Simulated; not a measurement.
A run of the program is set up as follows.

Contents of input.yaml:

```yaml
crystal:
  lattice:
    - [0.0, 2.647993, 2.647993]
    - [2.647993, 0.0, 2.647993]
    - [2.647993, 2.647993, 0.0]
  atoms:
    - { symbol: "Y", position: [0.0, 0.0, 0.0] }
    - { symbol: "N", position: [0.25, 0.25, 0.25] }
hamiltonian:
  xc: blyp
  pseudopotentials: { kind: paw }
kpoints:
  mp_grid: { grid: [9, 9, 9] }
scf:
  occupations: { method: fermi_dirac, width: 0.05 }
output:
  forces: true
  stress: true
  eigenvalues: true
  write_density: true
  write_potential: true
  elf: true
  volumetric_format: npy
relax:
  f_tol: 0.01
  max_steps: 40
  cell: { stress_tol: 0.05 }
```

Potentials or basis: built-in PAW.

The run is started by

```console
$ dft run input.yaml --threads 2 --pin off --max-ram 5632MiB --backend cpu --events-out ev --progress --plain --runs-dir out
```

Question: Estimate the space group after relaxing (to 0.05 Å).

Answer: F-43m (No. 216).

Question: Estimate the relaxed cell.

Answer: a = 3.769 Å, b = 3.769 Å, c = 3.769 Å, α = 60.00°, β = 60.00°, γ = 60.00°.

Question: Predict the relaxed volume.

Answer: 18.94 Å³/atom.

Step by step:
```csv
step,energy change (eV),largest force (eV/Å),volume (Å³)
1,0.0000,0.0000,37.13
2,-0.0016,0.0000,38.25
3,-0.0036,0.0000,37.87
4,-0.0052,0.0000,37.87
```

Caveat: odd divisions of the mesh miss points on the zone boundary, where band edges often lie, so the gap on the mesh can be too wide; the plane-wave basis is chosen anew once the cell has moved, so the energies of steps on either side of that aren't comparable; the PAW data sets come from PBE, with cores solved anew for the run's functional, which leaves a small shift of forces and pressure.

The BLYP cell relaxation behind this (2 atoms in its input) took 4.5 s (wall time) on 2 threads of Arm Neoverse V2, with a peak memory of 0.32 GiB. The host was shared, and the program was a development build.
